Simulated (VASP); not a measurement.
# SnO2 (Cassiterite) (P4_2/mnm) in VASP: notebook

One crystal, SnO2 (Cassiterite), is run at these levels: LDA; tasks: single point.

Program: VASP 6.6.1. These are calculated values, not measurements. Logs are shortened: lines on timing, memory, paths and dates and some standing lists are left out, and cuts for length are marked.

**1. The structure**

Symmetry: P4_2/mnm, No. 136, tetragonal system. The conventional cell has a = 4.738 Å, b = 4.738 Å, c = 3.187 Å, α = 90.00°, β = 90.00°, γ = 90.00°. Sn (site symmetry mmm) is surrounded by 6 O at 2.05 to 2.06 Å. Around O (site symmetry m2m) lie 3 Sn at 2.05 to 2.06 Å.

**2. Single point, LDA**

Contents of INCAR:

```
SYSTEM = SnO2
PREC = Accurate
ENCUT = 250
EDIFF = 1E-7
ISMEAR = 0
SIGMA = 0.05
LREAL = .False.
LASPH = .True.
NELM = 100
ALGO = Normal
ISIF = 2
LWAVE = .False.
LCHARG = .False.
GGA = CA
NBANDS = 35
ADDGRID = .False.
```

Contents of KPOINTS:

```
Automatic mesh
0
Gamma
  2 2 3
  0 0 0
```

Contents of POSCAR:

```
SnO2
1.0
    4.7380000000      0.0000000000      0.0000000000
    0.0000000000      4.7380000000      0.0000000000
    0.0000000000      0.0000000000      3.1865000000
Sn O
2 4
Direct
    0.5000000000      0.5000000000      0.5000000000
    0.0000000000      0.0000000000      0.0000000000
    0.8071000000      0.1929000000      0.5000000000
    0.6929000000      0.6929000000      0.0000000000
    0.1929000000      0.8071000000      0.5000000000
    0.3071000000      0.3071000000      0.0000000000
```

Potentials or basis: VASP PAW LDA potentials, release 64 (Sn_d, O).

Run with:

```bash
$ cat potpaw_LDA.64/Sn_d/POTCAR potpaw_LDA.64/O/POTCAR > POTCAR
$ mpirun -np 1 vasp_std > vasp.out
```

OUTCAR:

```text
SYSTEM = SnO2
   PREC = Accurate
   ENCUT = 250
   EDIFF = 1E-7
   ISMEAR = 0
   LREAL = .False.
   LASPH = .True.
   NELM = 100
   ISIF = 2
   GGA = CA

 Found      6 irreducible k-points:

 Following reciprocal coordinates:
            Coordinates               Weight
  0.000000  0.000000  0.000000      1.000000
  0.500000  0.000000  0.000000      2.000000
  0.500000  0.500000  0.000000      1.000000
  0.000000  0.000000  0.333333      2.000000
  0.500000  0.000000  0.333333      4.000000
  0.500000  0.500000  0.333333      2.000000
   k-points           NKPTS =      6   k-points in BZ     NKDIM =      6   number of bands    NBANDS=     35
   number of dos      NEDOS =    301   number of ions     NIONS =      6
   total plane-waves  NPLWV =   9216
   dimension x,y,z NGX =    24 NGY =   24 NGZ =   16
   dimension x,y,z NGXF=    48 NGYF=   48 NGZF=   32
   ions per type =               2   4
   NGX,Y,Z   is equivalent  to a cutoff of   8.42,  8.42,  8.35 a.u.
   NGXF,Y,Z  is equivalent  to a cutoff of  16.84, 16.84, 16.70 a.u.
 SYSTEM =  SnO2
   PREC   = accura    normal or accurate (medium, high low for compatibility)
   ISTART =      0    job   : 0-new  1-cont  2-samecut
   ICHARG =      2    charge: 1-file 2-atom 10-const
   ISPIN  =      1    spin polarized calculation?
   LNONCOLLINEAR =      F non collinear calculations
   LSORBIT =      F    spin-orbit coupling
   LASPH  =      T    aspherical Exc in radial PAW
   ENCUT  =  250.0 eV  18.37 Ry    4.29 a.u.   6.11  6.11  4.11*2*pi/ulx,y,z
   NELM   =    100;   NELMIN=  2; NELMDL= -5     # of ELM steps
   EDIFF  = 0.1E-06   stopping-criterion for ELM
   LREAL  =      F    real-space projection
   EDIFFG = 0.1E-05   stopping-criterion for IOM
   NSW    =      0    number of steps for IOM
   IBRION =     -1    ionic relax: 0-MD 1-quasi-New 2-CG
   NFREE  =      0    steps in history (QN), initial steepest desc. (CG)
   ISIF   =      2    stress and relaxation
   ISYM   =      2    0-nonsym 1-usesym 2-fastsym
   POTIM  = 0.5000    time-step for ionic-motion
   TEBEG  =    0.0;   TEEND  =   0.0 temperature during run
   PSTRESS=    0.0 pullay stress
   NELECT =      52.0000    total number of electrons
   NUPDOWN=      -1.0000    fix difference up-down
   EMIN   =  10.00;   EMAX   =-10.00  energy-range for DOS
   EFERMI =   0.00;   METHOD = LEGACY
   ISMEAR =     0;   SIGMA  =   0.05  broadening in eV -4-tet -1-fermi 0-gaus
   EFERMI_NEDOS =   21; number of points for ismear=-14 and -15
   IALGO  =     38    algorithm
   IMIX   =      4    mixing-type and parameters
     AMIX     =   0.40;   BMIX     =  1.00
     AMIX_MAG =   1.60;   BMIX_MAG =  1.00
  volume/ion in A,a.u.               =      11.92        80.45
  Fermi-wavevector in a.u.,A,eV,Ry     =   1.472000  2.781677 29.480903  2.166785
  Thomas-Fermi vector in A             =   2.587068
   LORBIT       =      0    0 simple, 1 ext, 2 COOP (PROOUT), +10 PAW based schemes
   GGA     = CA    functional components
   LHFCALC =     F    Hartree Fock is set to
   AEXX    =    0.0000 exact exchange contribution
   IVDW    =     0    specifies the selected vdW correction
   LEPSILON=     F    determine dielectric tensor
   LRPA    =     F    only Hartree local field effects (RPA)
 non-spin polarized calculation
 Gauss-broadening in eV      SIGMA  =   0.05
  energy-cutoff  :      250.00
  volume of cell :       71.53
 maximum number of plane-waves:       656
   NGX = 13   NGY = 13   NGZ =  9

 number of electron      52.0000048 magnetization

 Free energy of the ion-electron system (eV)
  ---------------------------------------------------
  ext. energy  EPLUGINS =         0.00000000
  ---------------------------------------------------
  free energy    TOTEN  =       -43.70809512 eV

  energy without entropy =      -43.70809512  energy(sigma->0) =      -43.70809512

 E-fermi :   6.1257     XC(G=0): -11.8026

 val. band max:        5.8078890972   @ k =   0.0000   0.0000   0.0000
 cond. band min:       6.8078043762   @ k =   0.0000   0.0000   0.0000
 fundamental gap:      0.9999152790
 Fermi energy:         6.1257482005

 k-point     1 :       0.0000    0.0000    0.0000
  band No.  band energies     occupation
      1     -15.1934      2.00000
      2     -14.3918      2.00000
      3     -14.0458      2.00000
      4     -14.0292      2.00000
      5     -14.0292      2.00000
      6     -13.9573      2.00000
[... 27 lines left out ...]
     34      17.9405      0.00000
     35      18.4692      0.00000

 k-point     2 :       0.5000    0.0000    0.0000
  band No.  band energies     occupation
      1     -14.8239      2.00000
      2     -14.8239      2.00000
      3     -14.0545      2.00000
      4     -14.0545      2.00000
      5     -14.0212      2.00000
      6     -14.0212      2.00000
[... 27 lines left out ...]
     34      18.1851      0.00000
     35      18.3659      0.00000

 k-point     3 :       0.5000    0.5000    0.0000
  band No.  band energies     occupation
      1     -14.9341      2.00000
      2     -14.9341      2.00000
      3     -14.0312      2.00000
      4     -14.0312      2.00000
      5     -14.0197      2.00000
      6     -14.0197      2.00000
[... 27 lines left out ...]
     34      17.9913      0.00000
     35      18.4826      0.00000

 k-point     4 :       0.0000    0.0000    0.3333
  band No.  band energies     occupation
      1     -14.7475      2.00000
      2     -14.7475      2.00000
      3     -14.7276      2.00000
      4     -14.1490      2.00000
      5     -13.8662      2.00000
      6     -13.8518      2.00000
[... 27 lines left out ...]
     34      17.3009      0.00000
     35      18.3876      0.00000

 k-point     5 :       0.5000    0.0000    0.3333
  band No.  band energies     occupation
      1     -14.9764      2.00000
      2     -14.9764      2.00000
      3     -14.1461      2.00000
      4     -14.1461      2.00000
      5     -13.8863      2.00000
      6     -13.8863      2.00000
[... 27 lines left out ...]
     34      18.1034      0.00000
     35      18.1964      0.00000

 k-point     6 :       0.5000    0.5000    0.3333
  band No.  band energies     occupation
      1     -14.7644      2.00000
      2     -14.7644      2.00000
      3     -14.5292      2.00000
      4     -14.5292      2.00000
      5     -13.8480      2.00000
      6     -13.8480      2.00000
[... 27 lines left out ...]
     34      16.7099      0.00000
     35      18.7116      0.00000

------------------------ aborting loop because EDIFF is reached ----------------------------------------

  FORCE on cell =-STRESS in cart. coord.  units (eV):
  Direction    XX          YY          ZZ          XY          YZ          ZX
  --------------------------------------------------------------------------------------
  -------------------------------------------------------------------------------------
  Total      -40.4916024    -40.4916024    -38.7023642     -0.0000000      0.0000000      0.0000000
  in kB     -906.9252867   -906.9252867   -866.8501782     -0.0000000      0.0000000      0.0000000
  external PRESSURE =    -893.5669172 kB  Pullay stress =       0.0000000 kB

 VOLUME and BASIS-vectors are now :
 -----------------------------------------------------------------------------
  energy-cutoff  :      250.00
  volume of cell :       71.53
      direct lattice vectors                 reciprocal lattice vectors
     4.738000000  0.000000000  0.000000000     0.211059519  0.000000000  0.000000000
     0.000000000  4.738000000  0.000000000     0.000000000  0.211059519  0.000000000
     0.000000000  0.000000000  3.186500000     0.000000000  0.000000000  0.313823945

 POSITION                                       TOTAL-FORCE (eV/Angst)
 -----------------------------------------------------------------------------------
      2.36900      2.36900      1.59325         0.000000     -0.000000     -0.000000
      0.00000      0.00000      0.00000         0.000000     -0.000000     -0.000000
      3.82404      0.91396      1.59325        -0.230293      0.230293     -0.000000
      3.28296      3.28296      0.00000         0.230293      0.230293     -0.000000
      0.91396      3.82404      1.59325         0.230293     -0.230293     -0.000000
      1.45504      1.45504      0.00000        -0.230293     -0.230293      0.000000
 -----------------------------------------------------------------------------------
    total drift:                                0.000000     -0.000000     -0.000000

  FREE ENERGIE OF THE ION-ELECTRON SYSTEM (eV)
  ---------------------------------------------------
  free  energy   TOTEN  =       -43.7080951175 eV

  energy  without entropy=      -43.7080951175  energy(sigma->0) =      -43.70809512
```

It took 4 s on 1 thread of Intel Xeon Platinum 8488C (Sapphire Rapids), shared host; peak memory 0.11 GiB.

The run converged, but a check on its numbers failed (symmetry, net force, bounds or a known fault of this set-up), so they aren't taken as properties of the crystal.

Caveat: the k mesh is coarse (spacing up to 0.66 Å⁻¹), so the values aren't converged; the cutoff lies under the usual one of these potentials, so the numbers hold a large basis-set error; the pressure on the cell as given is tens of GPa; spin-orbit coupling is left out, which moves the levels of the heavy elements.

**3. Single point, LDA**

INCAR: that of step 2 with these lines changed.

```diff
@@ -2,3 +2,3 @@
 PREC = Accurate
-ENCUT = 250
+ENCUT = 400
 EDIFF = 1E-7
```

Contents of KPOINTS:

```
Automatic mesh
0
Gamma
  2 2 2
  0 0 0
```

POSCAR is that of step 2.

Potentials or basis: VASP PAW LDA potentials, release 64 (Sn_d, O).

Run with:

```bash
$ cat potpaw_LDA.64/Sn_d/POTCAR potpaw_LDA.64/O/POTCAR > POTCAR
$ mpirun -np 1 vasp_std > vasp.out
```

Wall time 8.9 s (1 thread of Intel Xeon Platinum 8488C (Sapphire Rapids), shared host); peak memory 0.13 GiB.

These settings aren't checked as converged: the numbers below hold their error.

What came out:

| Quantity | Value |
| --- | --- |
| Free energy | -41.7947 eV |
| Largest force | 0.306 eV/Å |
| Band gap on the k mesh | 1.12 eV, direct |

Caveat: the k mesh is coarse (spacing up to 0.99 Å⁻¹), so the values aren't converged; the cutoff is under 1.25 times the usual one of these potentials, so pressure, stress and relaxed cells hold a basis-set (Pulay) error; spin-orbit coupling is left out, which moves the levels of the heavy elements.

(Part 1 of 2 ends here.)
